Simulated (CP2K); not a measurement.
## SiO2 in CP2K: the effect of functional

The system is SiO2.

```
CELL_PARAMETERS angstrom
4.91656 0.00000 0.00000
-2.45828 4.25786 0.00000
0.00000 0.00000 5.43163
ATOMIC_POSITIONS crystal
Si 0.46880 0.00000 0.66667
Si 0.53120 0.53120 0.00000
Si 0.00000 0.46880 0.33333
O 0.73144 0.14454 0.45218
O 0.85546 0.58690 0.11885
O 0.41310 0.26856 0.78551
O 0.26856 0.41310 0.21449
O 0.58690 0.85546 0.88115
O 0.14454 0.73144 0.54782
```

The cell comes from a database or a generator and needn't be the stable form of this composition.

Alike in all runs:

| Quantity | Value |
| --- | --- |
| Program | CP2K 2026.2 |
| Task | single point |
| Potentials or basis | POTENTIAL_UZH Si GTH-PBE-q4, O GTH-PBE-q6; DZVP-MOLOPT-PBE-GTH basis |
| Density cutoff | 11565 eV |
| k mesh | 5 × 5 × 4 |
| Occupations | fermi-dirac, width 0.05 eV |
| Spin | no spin polarisation |

Task: One run gave: gap on the mesh 6.54 eV; pressure 4.2 GPa; largest force 0.42 eV/Å. Which functional did it use?
A. optB88-vdW
B. vdW-DF-cx
C. SCAN
D. PBEsol
E. LDA

Result: B.

| functional | gap on the mesh (eV) | pressure (GPa) | largest force (eV/Å) |
| --- | --- | --- | --- |
| PBE | 6.53 | 5.5 | 0.36 |
| LDA | 6.31 | 4.0 | 0.43 |
| PBEsol | 6.41 | 4.7 | 0.41 |
| BLYP | 6.63 | 6.6 | 0.26 |
| optB88-vdW | 6.56 | 3.7 | 0.37 |
| vdW-DF-cx | 6.54 | 4.2 | 0.42 |
| SCAN | 7.04 | 0.7 | 0.31 |

Caveats: an odd mesh through Γ misses points on the zone boundary, where band edges often lie; the basis of atomic orbitals isn't converged, which shifts pressures, moduli and gaps; the potentials were made for another functional, which shifts forces and pressure (some runs).

Wall times with 9 atoms in the input: LDA single point, 1.7 min; PBEsol single point, 1.9 min; PBE single point, 1.9 min; vdW-DF-cx single point, 2 min; optB88-vdW single point, 2.1 min; BLYP single point, 2.2 min; SCAN single point, 4.8 min. They ran on one thread of Intel Xeon 6975P-C (Granite Rapids). Launch command: `OMP_NUM_THREADS=1 cp2k.psmp -i sio2_scf.inp -o sio2_scf.out`. Each time covers all that its run computed. The hosts were shared with other jobs.
